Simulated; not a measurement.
The calculation used DFT PBE, scalar-relativistic, plane waves, PAW. All cells share a 420 eV cutoff and Γ-centred k meshes spaced at most about 0.3 Å⁻¹ (about 0.25 or finer for metals, 2π included). No spin polarisation in the final relaxations.

These are static total energies at zero pressure.

Two forms of GaCu3 were relaxed alike.

A.

```
CELL_PARAMETERS angstrom
5.03455 0.00000 0.00000
-2.51728 4.36005 0.00000
0.00000 0.00000 2.58915
ATOMIC_POSITIONS crystal
Ga 0.00000 0.00000 0.00000
Cu 0.50000 0.50000 0.00000
Cu 0.50000 0.00000 0.00000
Cu 0.00000 0.50000 0.00000
```

B.

```
CELL_PARAMETERS angstrom
5.24763 0.00000 0.00000
-2.62382 4.54458 0.00000
0.00000 0.00000 4.24810
ATOMIC_POSITIONS crystal
Ga 0.33333 0.66667 0.75000
Ga 0.66667 0.33333 0.25000
Cu 0.16523 0.33045 0.25000
Cu 0.66955 0.83477 0.25000
Cu 0.16523 0.83477 0.25000
Cu 0.83477 0.66955 0.75000
Cu 0.33045 0.16523 0.75000
Cu 0.83477 0.16523 0.75000
```

**Question.** Which form is favoured at zero pressure, and by what margin per atom?

**Answer.** B is lower, by 275 meV/atom. A has space group P6/mmm (No. 191), 14.2 Å³/atom and no gap on its mesh; B has the Ni3Sn (D0_19) type, space group P6_3/mmc (No. 194), 12.7 Å³/atom and no gap. Counting all near atoms (those within 1.25 times the shortest distance at each site), A has Ga 8, Cu 8 and B has Ga 12, Cu 12. The denser one is the lower, and pressure would at first widen the difference. Origin: A was invented; B is a Materials Project cell, relaxed.

Cells relaxed within their symmetry can be saddle points.

Time and hardware: of two of the runs behind this (PBE cell relaxation; inputs of 4 to 8 atoms), the shorter took 2.6 min of wall time and the longer 8.6 min, on one thread of Arm Neoverse V1. Launch command: `dft run input.yaml --threads 1 --pin off --max-ram 2560MiB --backend cpu --events-out ev --progress --plain --runs-dir out`. The hosts were shared with other jobs. The program was a development build.
